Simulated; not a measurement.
From PBE to r2SCAN50 in 6 crystals (computed)

Plane waves and PAW to 500 eV, scalar-relativistic (no spin–orbit coupling). Both gaps are read on the same mesh at the same geometry.

| compound | space group | volume (Å³/atom) | k-mesh |
| --- | --- | --- | --- |
| BiF3 | Fm-3m | 12.10 | 4×4×4 |
| CaSe | Fm-3m | 25.83 | 4×4×4 |
| HgSe | P3_221 | 27.94 | 4×4×2 |
| Li2S | Fm-3m | 15.50 | 4×4×4 |
| PbO2 | P4_2/mnm | 13.88 | 4×4×6 |
| PbSe | P1 | 58.48 | 4×4×1 |

PBE gaps: BiF3 4.04 eV, CaSe 2.02 eV, HgSe 0.90 eV, Li2S 3.39 eV, PbO2 0.18 eV, PbSe 1.66 eV.

Order them by the r2SCAN50 gap, smallest first.
A. CaSe
B. PbSe
C. PbO2
D. Li2S
E. HgSe
F. BiF3

C (2.53 eV), E (3.69 eV), B (4.10 eV), A (5.44 eV), D (6.78 eV), F (9.40 eV).

By how much does each gap open?


```tsv
compound	PBE gap (eV)	r2SCAN50 gap (eV)	opening (eV)
BiF3	4.04	9.40	+5.36
CaSe	2.02	5.44	+3.42
HgSe	0.90	3.69	+2.79
Li2S	3.39	6.78	+3.39
PbO2	0.18	2.53	+2.35
PbSe	1.66	4.10	+2.44
```

The gap opens by 2.3 to 5.4 eV: a shift that differs too much between compounds to be replaced by one constant. The gaps are read on the meshes given, which may miss a band edge. Crystals without a gap in PBE, and runs in doubt, are left out.

Caveats: the cell was built on a prototype listed for this compound, which may not be its ambient form (BiF3); the structure was taken from the Materials Project database, whose cells are computed, and wasn't matched to a measured crystal (HgSe, PbSe).

Wall time of the runs with 2 to 6 atoms in the input: PBE single point (6 runs), 0.36 to 3 s each; r2SCAN50 single point (6 runs), 6.9 s to 1.9 min each. They ran on 4 threads of various Arm Neoverse and Intel Xeon processors. This isn't a like-for-like benchmark. The hosts were shared, so the times are rough. The program was a development build.
